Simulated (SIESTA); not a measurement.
**ZrS3 under changes of volume**

One of the cells (21.559 Å³/atom); the others are scaled copies at fixed shape and fractional positions:

```
Zr S
1.0
     5.17848    0.00000    0.00000
     0.00000    3.65162    0.00000
    -1.18822    0.00000    9.12082
Zr S
2 6
Direct
  0.71524 0.25000 0.34821
  0.28476 0.75000 0.65179
  0.47662 0.75000 0.17619
  0.52338 0.25000 0.82381
  0.76214 0.75000 0.55279
  0.23786 0.25000 0.44721
  0.12574 0.25000 0.82409
  0.87426 0.75000 0.17591
```

The cell comes from a database or a generator and needn't be the stable form of this composition.

```yaml
Program: SIESTA 5.4.2
Functional: LDA
Potentials_or_basis: PseudoDojo 0.4 standard (LDA files)
Basis: DZP (energy shift 0.003 Ry; two zetas on semicore shells)
Grid_cutoff: 800 Ry
Energy_shift: 0.003 Ry
k_mesh: 4 × 5 × 2
Occupations: fermi-dirac, width 0.05 eV
Spin: no spin polarisation
```

```tsv
volume (Å³/atom)	energy over the lowest point (meV/atom)	pressure (GPa)	gap on the mesh (eV)	largest force (eV/Å)
20.266	5.93	3.4	0.81	1.594
20.697	0.00	1.1	0.84	1.230
21.128	0.00	-1.0	0.87	0.899
21.559	5.35	-2.9	0.90	0.609
21.990	15.48	-4.6	0.93	0.407
22.422	29.92	-6.1	0.95	0.375
22.853	?	?	?	?
```

Question: What does the run at 22.853 Å³/atom give?

Answer: Energy over the lowest point 48.24 meV/atom; pressure -7.5 GPa; gap on the mesh 0.97 eV; largest force 0.509 eV/Å.

Worked out: A Birch-Murnaghan fit of order 3 (a polynomial in V^(-2/3)) to the other rows has its minimum at 20.91 Å³/atom with B0 = V·E''(V) = 102 GPa and B' = 4.3 at fixed shape and positions, which overstates the stiffness. It gives 48.18 meV/atom at 22.853 Å³/atom, against the run's 48.24, and -dE/dV = -7.5 GPa, against -7.5. A straight line through the other rows of the gap, of slope 1.41 eV per unit of ln V, extrapolates to 0.98 eV, against the run's 0.97.

Energies are extrapolated to zero smearing.

Caveats: an odd mesh through Γ misses points on the zone boundary, where band edges often lie; the basis of atomic orbitals isn't converged, which shifts pressures, moduli and gaps; forces of over 1 eV/Å show positions far from the minimum, so gaps and moduli don't describe the material at rest (some runs). Spin-orbit coupling on Zr is left out.

Time and hardware: 7 timed runs behind this (LDA single point; inputs of 8 atoms) took 1.8 to 2.3 min of wall time each (median 2.1 min), on one thread of Arm Neoverse V1. Launch command of the longest: `siesta ZrS3.fdf > ZrS3.out 2>&1`. The hosts were shared, so the times are rough.
